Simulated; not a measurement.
MnAu:

```xyz
2
Lattice="3.2078 0.0000 0.0000 0.0000 3.2078 0.0000 0.0000 0.0000 3.2078" Properties=species:S:1:pos:R:3 pbc="T T T"
Au    0.0000    0.0000    0.0000
Mn    1.6039    1.6039    1.6039
```

The cell comes from a database or a generator and needn't be the stable form of this composition.

- Program: an electronic-structure code
- Task: single point
- Functional: PBE
- Potentials or basis: built-in PAW
- Cutoff: 420 eV (not typed: the program's choice for these potentials)
- k mesh: 8 × 8 × 8
- Occupations: fermi-dirac, width 0.05 eV
- Spin: collinear spin, ferromagnetic start
- Starting moments: [0.0, 4.0] μB

On this cell: pressure 0.6 GPa; largest force zero by symmetry; net moment 4.06 μB per cell; site moments Au +0.08; Mn +3.90 μB; band gap on the k mesh none (metal or under the smearing width).

The same run follows on a disturbed copy (atoms moved at random, drawn with an rms of 0.05 Å):

```
CELL_PARAMETERS angstrom
3.20776 0.00000 0.00000
0.00000 3.20776 0.00000
0.00000 0.00000 3.20776
ATOMIC_POSITIONS crystal
Au 0.99936 0.99638 0.97845
Mn 0.50045 0.51444 0.49863
```

**Question.** What does the disturbed cell give?

**Answer.** The energy (extrapolated to zero smearing) moves by +7.9 meV/atom; pressure 0.9 GPa; largest force 0.371 eV/Å; net moment 4.06 μB per cell; site moments Au +0.09; Mn +3.87 μB; band gap on the k mesh none (metal or under the smearing width).

Forces in eV/Å, atoms in the order of the input:
```
Au   0.015  0.248  0.276
Mn  -0.015 -0.247 -0.276
```

Stress tensor (GPa, compression positive):
```
1.06 0.02 0.02
0.02 0.90 0.31
0.02 0.31 0.86
```

Of two timed runs behind this (PBE single point; inputs of 2 atoms), the shorter needed 2.9 s of wall time and the longer 34 s, on 2 threads of Arm Neoverse V1. Launch command: `dft run input.yaml --threads 2 --pin off --max-ram 5120MiB --backend cpu --events-out ev --progress --plain --runs-dir out`. The hosts were shared, so the times are rough. The program was a development build.
